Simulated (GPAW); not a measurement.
# HfS2 (P-3m1) in GPAW: convergence with smearing function

Aim: find how far smearing function must go before the results for HfS2 settle, at PBEsol. This setting moves, with any that are tied to it; all else stays.

Everything below comes from runs of GPAW 26.7.0. Logs are shortened: lines on timing, memory, paths and dates and some standing lists are left out, and cuts for length are marked. The log counts tension as positive stress, the text compression.

## (1) Starting point

The structure is trigonal, space group P-3m1 (No. 164). Conventional cell: a = 3.640 Å, b = 3.640 Å, c = 6.056 Å, α = 90.00°, β = 90.00°, γ = 120.00°. Hf (site symmetry -3m) is surrounded by 6 S at 2.54 Å. S (site symmetry 3m) is surrounded by 3 Hf at 2.54 Å.

The cell is a database's computed one.

## (2) With smearing function fermi-dirac

run.py

```python
from ase import Atoms
from ase.dft.bandgap import bandgap
from ase.io import write
from ase.units import GPa
from gpaw import GPAW, PW, setup_paths

setup_paths.insert(0, '.')

atoms = Atoms(['Hf', 'S', 'S'],
              cell=[[3.63966418, 0.0, 0.0],
                    [-1.81983209, 3.1520416411, 0.0],
                    [0.0, 0.0, 6.05556247]],
              scaled_positions=[[0.0, 0.0, 0.0],
                                [0.3333333333, 0.6666666667, 0.23604795],
                                [0.6666666667, 0.3333333333, 0.76395205]],
              pbc=True)

calc = GPAW(mode=PW(600),
            xc='PBEsol',
            kpts={'size': (6, 6, 4), 'gamma': True},
            occupations={'name': 'fermi-dirac', 'width': 0.1},
            nbands=24,
            convergence={'density': 1e-05, 'energy': 1e-05},
            maxiter=100,
            txt='gpaw.txt')
atoms.calc = calc
energy = atoms.get_potential_energy()
forces = atoms.get_forces()
stress = atoms.get_stress()
calc.write('gs.gpw')
write('result.traj', atoms)
print(f'Energy: {energy:.6f} eV')
print('Forces (eV/A):')
print(forces.round(4))
print('Stress (GPa):', (stress / GPa).round(3))
print('Fermi level:', round(calc.get_fermi_level(), 4), 'eV')
print(f'Gap: {bandgap(calc)[0]:.4f} eV, direct: {bandgap(calc, direct=True)[0]:.4f} eV')
```

Potentials or basis: PAW data sets generated in the run's folder for this functional, pw.

Launch:

```sh
$ gpaw-setup -f PBEsol Hf S
$ OMP_NUM_THREADS=1 python run.py
```

gpaw.txt:

```text
__  _  _
 | _ |_)|_||  |
 |__||  | ||/\| - 26.7.0

Input parameters:
  mode=PW(ecut=600.0),
  convergence={'density': 1e-05, 'energy': 1e-05},
  kpts=MonkhorstPack(size=(6, 6, 4), gamma=True),
  maxiter=100,
  nbands=24,
  occupations=Occupations(name='fermi-dirac', width=0.1),
  xc=XC(name='PBEsol')

Diagonalizing LCAO Hamiltonian
Converting LCAO to pw mode

            S

        S

       Hf

Atoms  # Å, Bohr magnetons
|   | symbol |         x |        y |        z |    initial magnetic moments |
|---|--------|-----------|----------|----------|-----------------------------|
| 0 |     Hf |  0.000000 | 0.000000 | 0.000000 | ( 0.0000,  0.0000,  0.0000) |
| 1 |      S | -0.000000 | 2.101361 | 1.429403 | ( 0.0000,  0.0000,  0.0000) |
| 2 |      S |  1.819832 | 1.050681 | 4.626159 | ( 0.0000,  0.0000,  0.0000) |

Unit cell  # Å
| periodic |         x |        y |        z |  lengths |     angles |
|----------|-----------|----------|----------|----------|------------|
|      yes |  3.639664 | 0.000000 | 0.000000 | 3.639664 |  90.000000 |
|      yes | -1.819832 | 3.152042 | 0.000000 | 3.639664 |  90.000000 |
|      yes |  0.000000 | 0.000000 | 6.055562 | 6.055562 | 120.000000 |

Number of symmetries: 12
Symmetry operations  # r_c * U_cc + t_c -> r_c
|    | kind |            matrix            |
|----|------|------------------------------|
|  0 |  σ   |  1, 1, 0,  0,-1, 0,  0, 0, 1 |
|  1 |  S6  |  1, 1, 0, -1, 0, 0,  0, 0,-1 |
|  2 |  E   |  1, 0, 0,  0, 1, 0,  0, 0, 1 |
|  3 |  C2  |  1, 0, 0, -1,-1, 0,  0, 0,-1 |
|  4 |  C2  |  0, 1, 0,  1, 0, 0,  0, 0,-1 |
|  5 |  C3  |  0, 1, 0, -1,-1, 0,  0, 0, 1 |
|  6 |  S6  |  0,-1, 0,  1, 1, 0,  0, 0,-1 |
|  7 |  σ   |  0,-1, 0, -1, 0, 0,  0, 0, 1 |
|  8 |  σ   | -1, 0, 0,  1, 1, 0,  0, 0, 1 |
|  9 |  i   | -1, 0, 0,  0,-1, 0,  0, 0,-1 |
| 10 |  C3  | -1,-1, 0,  1, 0, 0,  0, 0, 1 |
| 11 |  C2  | -1,-1, 0,  0, 1, 0,  0, 0,-1 |

BZ-sampling:
  Number of BZ points: 144
  Number of IBZ points: 24

  Monkhorst-Pack size: [6, 6, 4]
  Monkhorst-Pack shift: [0.08333333333333333, 0.08333333333333333, 0.125]

K-points  # in reciprocal-cell coordinates
|     |                                coordinates |     weight |
|-----|--------------------------------------------|------------|
|   0 | (  0.00000000,   0.00000000,   0.00000000) | 0.00694444 |
|   1 | (  0.00000000,   0.00000000,   0.25000000) | 0.01388889 |
|   2 | (  0.00000000,   0.00000000,   0.50000000) | 0.00694444 |
|   3 | (  0.16666667,   0.00000000,  -0.25000000) | 0.04166667 |
|   4 | (  0.16666667,   0.00000000,   0.00000000) | 0.04166667 |
|   5 | (  0.16666667,   0.00000000,   0.25000000) | 0.04166667 |
|   6 | (  0.16666667,   0.00000000,   0.50000000) | 0.04166667 |
|   7 | (  0.33333333,  -0.16666667,   0.00000000) | 0.04166667 |
|   8 | (  0.33333333,  -0.16666667,   0.25000000) | 0.08333333 |
|   9 | (  0.33333333,  -0.16666667,   0.50000000) | 0.04166667 |
| ... |                                            |            |
|  23 | (  0.50000000,   0.50000000,   0.50000000) | 0.02083333 |

Plane wave coefficients: 2364
Cutoff: 600.0 eV

Spin-components: 1 (collinear spins)
Bands:           24
Projectors:      16
Spin-degeneracy: 2
Datatype:        complex128

Parallelization:
  kpt:    1
  domain: 1
  band:   1

Density:
  Valence electrons: 24.0
  Components: 1
  Grid points: [21 21 35]
  Charge: 0.0  # |e|

Potential:
  Grid points: [21 21 35]

species:
  Hf:
    name:    Hafnium
    Z:       72.0
    valence: 12
    core:    60
    charge:  0.0  # [|e|]
    compensation charges:
      type: gauss
      rc: 0.41  # [Å]
      lmax: 2
    cutoffs:
      filter: 2.36  # [Å]
      core: 4.02  # [Å]
    projectors
    | kind |    occ | energy [eV] | rcut [Å] |
    |------|--------|-------------|----------|
    |   5s |  2.000 |     -66.855 |    1.397 |
    |   6s |  2.000 |      -5.120 |    1.397 |
    |   5p |  6.000 |     -35.615 |    1.307 |
    |   6p |  0.000 |      -1.375 |    1.307 |
    |   5d |  2.000 |      -2.724 |    1.334 |
    |    d |        |      24.487 |    1.334 |

    Using partial waves for Hf as LCAO basis

  S:
    name:    Sulfur
    Z:       16.0
    valence: 6
    core:    10
    charge:  0.0  # [|e|]
    compensation charges:
      type: gauss
      rc: 0.24  # [Å]
      lmax: 2
    cutoffs:
      filter: 1.77  # [Å]
      core: 1.66  # [Å]
    projectors
    | kind |    occ | energy [eV] | rcut [Å] |
    |------|--------|-------------|----------|
    |   3s |  2.000 |     -17.192 |    0.974 |
    |   3p |  4.000 |      -6.978 |    0.979 |
    |    s |        |      10.020 |    0.974 |
    |    p |        |      20.234 |    0.979 |
    |    d |        |       0.000 |    0.900 |

    Using partial waves for S as LCAO basis

Reference energy: -431442.773977  # eV

eigensolver:
  PPCG
  Converge bands: occupied
  niter=2

density mixing:
  MSR1-Mixer
  Pratt-step length: 0.05
  Maximum mixing coefficient: 0.75
  Old densities: 10
  SVD Regularization: 0.005
  Good broyden scale: 1.0
  Trust region scale: 1.0
  Backstep threshold: 4.0
  History deletion threshold: 6.0
  Fourier metric: weight=20.0, sigma=0.015

occupation numbers:
  Fermi-Dirac:
    width: 0.1000  # eV

poisson solver:
  ecut: 4800.0  # eV

xc functional:
  name: PBEsol with 2 nearest neighbor stencil

convergence criteria:
- Maximum integral of absolute [dens]ity change: 1e-05 electrons / valence electron
- Maximum [total energy] change in last 3 cyles: 1e-05 eV / valence electron
- Maximum integral of absolute [eigenst]ate change: 4e-08 eV^2 / valence electron
maximum number of iterations: 100

SCF iterations
|iter     | |      energy | eigst |  dens |
|---------|-|-------------|-------|-------|
|iter:   1| |  -22.333508 | -0.04 |       |
|iter:   2| |  -22.159561 | -1.91 | -1.03 |
|iter:   3| |  -21.556257 | -1.34 | -1.08 |
|iter:   4| |  -21.547941 | -2.54 | -1.60 |
|iter:   5| |  -21.541988 | -3.34 | -1.85 |
|iter:   6| |  -21.540770 | -3.81 | -2.11 |
|iter:   7| |  -21.540777 | -5.61 | -3.35 |
|iter:   8| |  -21.540778c| -6.96 | -3.78 |
|iter:   9| |  -21.540779c| -7.47c| -4.61 |
|iter:  10| |  -21.540779c| -8.23c| -5.53c|

Converged in 10 steps
Energy contributions relative to reference atoms: (reference = -431442.773977)

Energy contributions:
  Kinetic:          18.062001
  Coulomb:         -21.016534
  Zero:             -0.226263
  External:          0.000000
  Xc:              -18.359627
  Entropy:          -0.000711
  Spinorbit:         0.000000
  ----------------------------
  Free energy:     -21.541134
  Extrapolated:    -21.540779

dipole moment: (-6.619303, -11.464970, -22.025991)  # |e|*Ang

Fermi level: 5.292
Eigenvalues  # (at kpt = [0.000, 0.000, 0.000])
| band index |      eig [eV] | occ [0-2] |
|------------|---------------|-----------|
|          0 |       -57.099 |     2.000 |
|        ... |               |           |
|          4 |        -8.257 |     2.000 |
|          5 |        -6.589 |     2.000 |
|          6 |         0.149 |     2.000 |
|          7 |         1.977 |     2.000 |
|          8 |         1.977 |     2.000 |
|          9 |         4.677 |     1.996 |
[... 8 lines left out ...]
|         18 |        10.491 |     0.000 |
|         19 |        14.246 |     0.000 |
|        ... |               |           |
|         23 |        18.769 |     0.000 |

Gap: 1.127 eV
Transition (v -> c):
  (s=0, k=0, n=11, [0.00, 0.00, 0.00]) -> (s=0, k=23, n=12, [0.50, 0.50, 0.50])
Direct/indirect transitions are different
Direct gap: 1.893 eV
Transition at: (s=0, k=4, n=11, [0.17, 0.00, 0.00])

Forces  # eV/Ang
|       x |       y |        z |
|---------|---------|----------|
| 0.00000 | 0.00000 |  0.00000 |  # Hf   0
| 0.00000 | 0.00000 |  0.01363 |  # S    1
| 0.00000 | 0.00000 | -0.01363 |  # S    2

Stress tensor  # eV/Ang^3
|        x |         y |         z |
|----------|-----------|-----------|
| 0.010733 |  0.000000 |  0.000000 |
| 0.000000 |  0.010733 | -0.000000 |
| 0.000000 | -0.000000 |  0.001405 |

# Writing to gs.gpw (mode='')
```

It took 23 s on 1 thread of Arm Neoverse V2, shared host; peak memory 0.18 GiB.

What came out:

```yaml
Free_energy: -21.5411 eV
Pressure: -1.2 GPa
Largest_force: 0.014 eV/Å
Band_gap_on_the_k_mesh: 1.13 eV, indirect (least direct gap 1.89 eV)
```

## (3) With smearing function gaussian

run.py: that of step 2 with these lines changed.

```diff
@@ -20,3 +20,3 @@
             kpts={'size': (6, 6, 4), 'gamma': True},
-            occupations={'name': 'fermi-dirac', 'width': 0.1},
+            occupations={'name': 'methfessel-paxton', 'order': 0, 'width': 0.1},
             nbands=24,
```

Potentials or basis: PAW data sets generated in the run's folder for this functional, pw.

Launch:

```sh
$ gpaw-setup -f PBEsol Hf S
$ OMP_NUM_THREADS=1 python run.py
```

Run time: 23 s. Hardware: 1 thread of Arm Neoverse V2, shared host; peak memory 0.18 GiB.

Results (log left out):

```
Free energy            : -21.5410 eV
Pressure               : -1.2 GPa
Largest force          : 0.013 eV/Å
Band gap on the k mesh : 1.13 eV, indirect (least direct gap 1.89 eV)
```

## (4) With smearing function marzari-vanderbilt

run.py: that of step 3 with these lines changed.

```diff
@@ -20,3 +20,3 @@
             kpts={'size': (6, 6, 4), 'gamma': True},
-            occupations={'name': 'methfessel-paxton', 'order': 0, 'width': 0.1},
+            occupations={'name': 'marzari-vanderbilt', 'width': 0.1},
             nbands=24,
```

Launch:

```sh
$ gpaw-setup -f PBEsol Hf S
$ OMP_NUM_THREADS=1 python run.py
```

Run time: 23 s. Hardware: 1 thread of Arm Neoverse V2, shared host; peak memory 0.18 GiB.

It converged, with:

```
Free energy            : -21.5410 eV
Pressure               : -1.2 GPa
Largest force          : 0.013 eV/Å
Band gap on the k mesh : 1.13 eV, indirect (least direct gap 1.89 eV)
```

## (5) With smearing function methfessel-paxton

run.py: that of step 4 with these lines changed.

```diff
@@ -20,3 +20,3 @@
             kpts={'size': (6, 6, 4), 'gamma': True},
-            occupations={'name': 'marzari-vanderbilt', 'width': 0.1},
+            occupations={'name': 'methfessel-paxton', 'width': 0.1},
             nbands=24,
```

Launch:

```sh
$ gpaw-setup -f PBEsol Hf S
$ OMP_NUM_THREADS=1 python run.py
```

It took 23 s on 1 thread of Arm Neoverse V2, shared host; peak memory 0.18 GiB.

The run converged. Its results:

```yaml
Free_energy: -21.5410 eV
Pressure: -1.2 GPa
Largest_force: 0.013 eV/Å
Band_gap_on_the_k_mesh: 1.13 eV, indirect (least direct gap 1.89 eV)
```

## (6) With smearing function tetrahedron-method

run.py: that of step 5 with these lines changed.

```diff
@@ -20,3 +20,3 @@
             kpts={'size': (6, 6, 4), 'gamma': True},
-            occupations={'name': 'methfessel-paxton', 'width': 0.1},
+            occupations={'name': 'tetrahedron-method'},
             nbands=24,
```

Potentials or basis: PAW data sets generated in the run's folder for this functional, pw.

Launch:

```sh
$ gpaw-setup -f PBEsol Hf S
$ OMP_NUM_THREADS=1 python run.py
```

Wall time 23 s (1 thread of Arm Neoverse V2, shared host); peak memory 0.18 GiB.

It converged, with:

```yaml
Free_energy: -21.5410 eV
Pressure: -1.2 GPa
Largest_force: 0.013 eV/Å
Band_gap_on_the_k_mesh: 1.13 eV, indirect (least direct gap 1.89 eV)
```

## (7) With smearing function improved-tetrahedron-method

run.py: that of step 6 with these lines changed.

```diff
@@ -20,3 +20,3 @@
             kpts={'size': (6, 6, 4), 'gamma': True},
-            occupations={'name': 'tetrahedron-method'},
+            occupations={'name': 'improved-tetrahedron-method'},
             nbands=24,
```

Launch:

```sh
$ gpaw-setup -f PBEsol Hf S
$ OMP_NUM_THREADS=1 python run.py
```

Run time: 23 s. Hardware: 1 thread of Arm Neoverse V2, shared host; peak memory 0.18 GiB.

It converged, with:

| Property | Result |
| --- | --- |
| Free energy | -21.5410 eV |
| Pressure | -1.2 GPa |
| Largest force | 0.013 eV/Å |
| Band gap on the k mesh | 1.13 eV, indirect (least direct gap 1.89 eV) |

## (8) With smearing function fixed

run.py: that of step 7 with these lines changed.

```diff
@@ -20,3 +20,3 @@
             kpts={'size': (6, 6, 4), 'gamma': True},
-            occupations={'name': 'improved-tetrahedron-method'},
+            occupations={'width': 0.0},
             nbands=24,
```

Launch:

```sh
$ gpaw-setup -f PBEsol Hf S
$ OMP_NUM_THREADS=1 python run.py
```

It took 23 s on 1 thread of Arm Neoverse V2, shared host; peak memory 0.18 GiB.

It converged, with:

* Free energy: -21.5410 eV
* Pressure: -1.2 GPa
* Largest force: 0.013 eV/Å
* Band gap on the k mesh: 1.13 eV, indirect (least direct gap 1.89 eV)

## (9) The series at a glance

```tsv
smearing function	energy less the tightest run, at zero smearing (meV/atom)	SCF cycles	CPU time (s)	peak memory (GiB)
fermi-dirac	0.09	10	23	0.18
gaussian	0.00	10	23	0.18
marzari-vanderbilt	0.00	10	23	0.18
methfessel-paxton	0.00	10	23	0.18
tetrahedron-method	0.00	10	23	0.18
improved-tetrahedron-method	0.00	10	23	0.18
fixed	0.00	10	23	0.18
```

Against the tightest run, the energy stays within 1 meV/atom from fermi-dirac on. The tightest run that finished is the yardstick and may itself not be fully converged.

Caveats: spin-orbit coupling is left out, which moves the levels of the heavy elements; this functional lacks dispersion, which binds the layers, so the pressure and a relaxed spacing across them are unreliable.
